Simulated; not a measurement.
# AlGaP2 under changes of volume

One of the cells (20.379 Å³/atom); the others are scaled copies at fixed shape and fractional positions:

```xyz
4
Lattice="3.8655 0.0000 0.0000 0.0000 3.8655 0.0000 0.0000 0.0000 5.4556" Properties=species:S:1:pos:R:3 pbc="T T T"
Ga    0.0000    0.0000    0.0000
P     1.9327    0.0000    4.0896
P     0.0000    1.9327    1.3660
Al    1.9327    1.9327    2.7278
```

The cell comes from a database or a generator and needn't be the stable form of this composition.

* Program: an electronic-structure code
* Functional: LDA
* Potentials or basis: all-electron LAPW, scalar-relativistic
* Cutoff: 252 eV (chosen from the basis error)
* Basis error allowed: 0.002 eV/atom
* k mesh: 7 × 7 × 5
* Occupations: fermi-dirac, width 0.05 eV
* Spin: no spin polarisation

```csv
volume (Å³/atom),energy over the lowest point (meV/atom),pressure (GPa),gap on the mesh (eV),largest force (eV/Å)
19.157,6.64,3.4,1.38,0.102
19.564,?,?,?,?
19.972,0.00,-0.6,1.45,0.085
20.379,3.73,-2.3,1.49,0.076
20.787,11.53,-3.8,1.51,0.067
21.195,22.96,-5.1,1.54,0.058
21.602,37.65,-6.4,1.51,0.049
```

Task: What does the run at 19.564 Å³/atom give?

Result: Energy over the lowest point 0.80 meV/atom; pressure 1.3 GPa; gap on the mesh 1.42 eV; largest force 0.094 eV/Å.

Worked out: A Birch-Murnaghan fit of order 3 (a polynomial in V^(-2/3)) to the other rows has its minimum at 19.83 Å³/atom with B0 = V·E''(V) = 90 GPa and B' = 4.3 at fixed shape and positions, which overstates the stiffness. It gives 0.80 meV/atom at 19.564 Å³/atom, against the run's 0.80, and -dE/dV = 1.3 GPa, against 1.3. A parabola through the other rows of the gap, of slope 2.07 eV per unit of ln V there, gives 1.42 eV, against the run's 1.42.

Energies are extrapolated to zero smearing.

Caveats: an odd mesh through Γ misses points on the zone boundary, where band edges often lie. Spin-orbit coupling on Ga is left out.

Run times: 7 timed runs behind this (LDA single point; inputs of 4 atoms) needed 19 to 21 s of wall time each (median 21 s), on 2 threads of Arm Neoverse V1. Launch command: `dft run input.yaml --threads 2 --pin off --max-ram 6144MiB --backend cpu --events-out ev --progress --plain --runs-dir out`. The hosts were shared, so the times are rough. The program was a development build.
